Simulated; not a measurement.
Li2ZnCl4: Field gradients at the nuclei

The cell is a computed structure from the Materials Project (it need not be an observed phase), atoms as given.

Space group Fd-3m:1 (No. 227); a = 10.2849 Å.

| site | Wyckoff | site symmetry | x | y | z |
| --- | --- | --- | --- | --- | --- |
| Li | 16c | .-3m | 0.3750 | 0.3750 | 0.1250 |
| Zn | 8b | -43m | 0.0000 | 0.0000 | 0.5000 |
| Cl | 32e | .3m | 0.3783 | 0.6217 | 0.1217 |

One atom of each set is listed; the run and its k-mesh use a cell of 14 atoms with edges of 7.27, 7.27, 7.27 Å.

Computed with an electronic-structure code: DFT, r2SCAN, plane waves and PAW, scalar-relativistic, 500 eV cutoff, Γ-centred 5×5×5 k-points, Fermi–Dirac smearing 0.02 eV.

V_zz is the principal component of the electric field gradient with the largest magnitude, η = (V_xx − V_yy)/V_zz and C_Q = eQV_zz/h.

⁶Li: I = 1, Q = -0.8080 mb; ⁶⁷Zn: I = 5/2, Q = 122.0 mb; ³⁵Cl: I = 3/2, Q = -81.12 mb. Nuclear quadrupole moments: year-2017 set (Pyykkö).

Q: Give the quadrupolar parameters of the distinct sites.

A: 

```csv
site,atoms,first shell,"V_xx, V_yy, V_zz (10²¹ V/m²)",η,C_Q (MHz)
Li,4,6 Cl at 2.54 Å,"-0.025, -0.025, 0.051",0.00,-0.001
Zn,2,4 Cl at 2.29 Å,"0.00, 0.00, 0.00",–,0
Cl,8,"1 Zn at 2.29 Å, 3 Li at 2.54 Å","-5.81, -5.81, 11.63",0.00,-22.8
```

An axis of threefold or higher order runs through Li and Cl, so V_zz lies along it and η is zero. Zn sits on a cubic site, where every gradient vanishes.

With these PAW files V_zz is typically within 2 to 3 % of all-electron values, but misses above 10 % occur on Li.

Run time: the run behind this (14 atoms in its input) took 35 s of wall time on one thread of Arm Neoverse V2. Command: `dft run input.yaml --threads 1 --pin off --max-ram 2560MiB --backend cpu --events-out ev --progress --plain --runs-dir out`. The host was shared, so the time is rough. The program was a development build.
